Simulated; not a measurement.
## KThCuS3 — field gradients at the nuclei

The cell is a refined structure from the COD (listed for 571 K) whose atoms were relaxed with PBE, the cell held.

Space group Cmcm (No. 63); a = 4.0763, b = 13.8640, c = 10.5410 Å.

```
site  Wyckoff  site symmetry       x       y       z
   K       4c            m2m  0.5000  0.2444  0.7500
  Th       4a          2/m..  0.0000  0.0000  0.5000
  Cu       4c            m2m  0.5000  0.0309  0.2500
  S7       4c            m2m  0.5000  0.4347  0.2500
  S9       8f            m..  0.5000  0.1262  0.4310
```

One atom of each set is listed; the run and its k-mesh use a cell of 12 atoms with edges of 7.23, 7.23, 10.54 Å.

Computed with an electronic-structure code: DFT, PBE, plane waves and PAW, scalar-relativistic, 420 eV cutoff, Γ-centred 7×7×3 k-points, Fermi–Dirac smearing 0.02 eV.

V_zz is the principal component of the electric field gradient with the largest magnitude, η = (V_xx − V_yy)/V_zz and C_Q = eQV_zz/h.

⁴¹K: I = 3/2, Q = 73.40 mb; Cu-63: I = 3/2, Q = -220.0 mb; ³³S: I = 3/2, Q = -69.40 mb. Nuclear quadrupole moments: year-2017 set (Pyykkö).

(1) Give the quadrupolar parameters of the distinct sites.

Answers

(1) 

```
site  atoms                                                  first shell  V_zz (10²¹ V/m²)     η  C_Q (MHz)
   K      2  8 S at 3.21–3.74 Å; also 3 Cu at 3.72–3.82 Å, 2 K at 4.08 Å             -0.42  0.80     -0.749
  Th      2                                           6 S at 2.78–2.79 Å            -14.97  0.98          –
  Cu      2                                           4 S at 2.32–2.44 Å             -0.57  0.41       3.05
  S7      2           2 Cu at 2.44 Å, 2 Th at 2.79 Å; also 2 K at 3.21 Å              5.93  0.61      -9.95
  S9      4           1 Cu at 2.32 Å; also 2 Th at 2.78 Å, 2 K at 3.32 Å              6.11  0.11      -10.3
```

At S9 V_zz points along its bond to Cu (within 5°).

Th has no stable isotope with a ground-state quadrupole moment in the table, so no C_Q is given.

Spin–orbit coupling is left out, which shifts gradients on Th by tens of per cent. Where η is near 1 the sign of V_zz means little.

A run of the calculation behind this (12 atoms in its input) took 2.7 min of wall time on one thread of Arm Neoverse V2. Launch command: `dft run input.yaml --threads 1 --pin off --max-ram 3072MiB --backend cpu --events-out ev --progress --plain --runs-dir out`. The host was shared, and the program was a development build.
